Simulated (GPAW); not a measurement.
The system is MgS (Niningerite).

```
CELL_PARAMETERS angstrom
0.00000 2.60165 2.60165
2.60165 0.00000 2.60165
2.60165 2.60165 0.00000
ATOMIC_POSITIONS crystal
S 0.50000 0.50000 0.50000
Mg 0.00000 0.00000 0.00000
```

| Quantity | Value |
| --- | --- |
| Program | GPAW 26.7.0 |
| Task | relaxation of cell and atoms |
| Functional | PBEsol |
| Dispersion | D3(BJ)+ATM |
| Potentials or basis | PAW data sets generated in the run's folder for this functional |
| Cutoff | 800 eV |
| Basis | pw |
| k mesh | 9 × 9 × 9 |
| Occupations | fermi-dirac, width 0.05 eV |
| Spin | no spin polarisation |

At the start: pressure -3.3 GPa; volume 17.61 Å³/atom.

Problem. Where does the relaxation end?

Solution. Over 3 steps the energy falls by 7.8 meV/atom and the volume is 16.84 Å³/atom (-4.4 %); space group Fm-3m (No. 225, to 0.05 Å).

The path:
| step | energy change (eV) | largest force (eV/Å) | pressure (GPa) | volume (Å³) |
| --- | --- | --- | --- | --- |
| 1 | 0.0000 | 0.0000 | -3.32 | 35.22 |
| 2 | -0.0052 | 0.0000 | -2.76 | 34.94 |
| 3 | -0.0156 | 0.0000 | 0.14 | 33.68 |

Final structure:
```
S Mg
1.0
     0.00000    2.56313    2.56313
     2.56313    0.00000    2.56313
     2.56313    2.56313    0.00000
S Mg
1 1
Direct
  0.50000 0.50000 0.50000
  0.00000 0.00000 0.00000
```

Caveat: the real-space grid changes only in steps as the cell moves.

Cost: the GPAW run behind this (2 atoms in its input) needed 53 s on one thread of Intel Xeon Platinum 8488C (Sapphire Rapids). The host was shared with other jobs, which can slow a run.
